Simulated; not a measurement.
# CsPbCl3: the effect of target pressure

Crystal: CsPbCl3.

```
Pb Cs Cl
1.0
     5.60500    0.00000    0.00000
     0.00000    5.60500    0.00000
     0.00000    0.00000    5.60500
Pb Cs Cl
1 1 3
Direct
  0.50000 0.50000 0.50000
  0.00000 0.00000 0.00000
  0.50000 0.00000 0.50000
  0.00000 0.50000 0.50000
  0.50000 0.50000 0.00000
```

Alike in all runs:

```yaml
Program: an electronic-structure code
Task: relaxation of cell and atoms
Functional: PBEsol
Potentials_or_basis: built-in PAW
Cutoff: "420 eV (not typed: the program's choice for these potentials)"
k_mesh: 5 × 5 × 5
Occupations: fermi-dirac, width 0.05 eV
Spin: no spin polarisation
```

Each run relaxes the cell or the atoms first.

One run gave: relaxed volume 35.41 Å³/atom; gap on the mesh 2.87 eV. Which target pressure did it use?
A. 20 GPa
B. 10 GPa
C. 30 GPa
D. 5 GPa
E. 0 GPa

E.

```csv
target pressure,relaxed volume (Å³/atom),gap on the mesh (eV)
0 GPa,35.41,2.87
2 GPa,33.07,2.70
5 GPa,30.68,2.48
10 GPa,28.04,2.20
20 GPa,24.83,1.81
30 GPa,22.81,1.58
```

Caveats: odd divisions of the mesh miss points on the zone boundary, where band edges often lie, so the gap on the mesh can be too wide; the plane-wave basis is chosen anew once the cell has moved, so the energies of steps on either side of that aren't comparable; spin-orbit coupling is left out, which as a rule narrows the gap of such compounds by several tenths of an eV; the PAW data sets come from PBE, with cores solved anew for the run's functional, which leaves a small shift of forces and pressure; the volume moved by over 15 % (some runs).

A k mesh can miss the band edges.

Cost: 6 timed runs behind this (PBEsol cell relaxation; inputs of 5 atoms) took 2.7 to 5.1 s of wall time each (median 4.1 s), on 2 threads of AMD EPYC 9R45 (Zen 5). Launch command: `dft run input.yaml --threads 2 --pin off --max-ram 5632MiB --backend cpu --events-out ev --progress --plain --runs-dir out`. The hosts were shared, and the program was a development build.
